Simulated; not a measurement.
## Ideal shear of a crystal plane in Al₂O₃

Computed with an electronic-structure code, DFT LDA, scalar-relativistic, plane waves, PAW. The runs took a 420 eV cutoff, a Γ-centred 9×9×2 mesh and Gaussian smearing (0.05 eV). No spin polarisation. Energies are free energies at this smearing, counted from the undisturbed cell; pressure is positive in compression.

The starting cell (relaxed at this level; this form isn't the usual structure):

```yaml
crystal:
  lattice:
    - [-1.49411, -2.58787, 0.00000]
    - [1.49411, -2.58787, 0.00000]
    - [0.00000, 0.00000, 17.15392]
  atoms:
    - { symbol: Al, position: [0.00000, 0.00000, 0.55762] }
    - { symbol: Al, position: [0.33333, 0.33333, 0.89095] }
    - { symbol: Al, position: [0.66667, 0.66667, 0.22429] }
    - { symbol: Al, position: [0.00000, 0.00000, 0.05726] }
    - { symbol: Al, position: [0.33333, 0.33333, 0.39059] }
    - { symbol: Al, position: [0.66667, 0.66667, 0.72393] }
    - { symbol: O, position: [0.00000, 0.00000, 0.72246] }
    - { symbol: O, position: [0.33333, 0.33333, 0.05579] }
    - { symbol: O, position: [0.66667, 0.66667, 0.38913] }
    - { symbol: O, position: [0.00000, 0.00000, 0.16849] }
    - { symbol: O, position: [0.33333, 0.33333, 0.50182] }
    - { symbol: O, position: [0.66667, 0.66667, 0.83516] }
    - { symbol: O, position: [0.00000, 0.00000, 0.94417] }
    - { symbol: O, position: [0.33333, 0.33333, 0.27750] }
    - { symbol: O, position: [0.66667, 0.66667, 0.61083] }
```

The cut lies on the cell's a–b face, a (0 0 -1) plane (indices in the standard cell, whose axes needn't be the Cartesian ones shown) of area 7.73 Å², between layers 1.91 Å apart. Vector c is tilted by f times 1·a + 1·b (length 5.176 Å) with the atoms' Cartesian places fixed: one unrelaxed fault a cell. The traction is dγ/du, the slope of γ against the slip u in Å.

```csv
f,γ (mJ/m²),traction (GPa)
0.0000,0,0.0
0.0833,499,20.4
0.1667,1482,21.6
0.2500,2131,7.5
0.3333,2226,0.0
0.4167,2454,14.0
0.5000,3594,38.5
0.5833,5482,42.8
0.6667,6570,0.0
0.7500,5319,-52.9
0.8333,2717,-59.6
0.9167,670,-32.1
```

**Question.** Read off the first barrier and the stress needed to climb it, and compare with Frenkel's sinusoid.

**Answer.** Among the sampled points the traction first falls to zero at f = 0.333, a slip of 1.73 Å, with γ ≈ 2226 mJ/m², which stands in for the unstable fault energy γ_us, and the steepest sampled slope before it is 21.6 GPa. A sinusoid γ = γ_us sin²(πu/λ) with its maximum there has λ = 3.45 Å and a largest slope πγ_us/λ = 20.3 GPa (1 mJ/m² per Å = 0.01 GPa).

**Question.** Is there a metastable fault on this line?

**Answer.** At f = 0.333 the energy is stationary and rises again beyond: a shelf, or a maximum and a very shallow minimum close together, which these points barely resolve. The traction is larger one step after this point than one step before it, which favours a shallow minimum here. Further slip along the line climbs to 6570 mJ/m², so from there another slip direction is likely easier.

The cut is rigid; relaxing the faces lowers these energies and usually the stresses.

Cost: 12 runs of about 7.1 core-minutes in all, on Arm Neoverse V1 (shared hosts).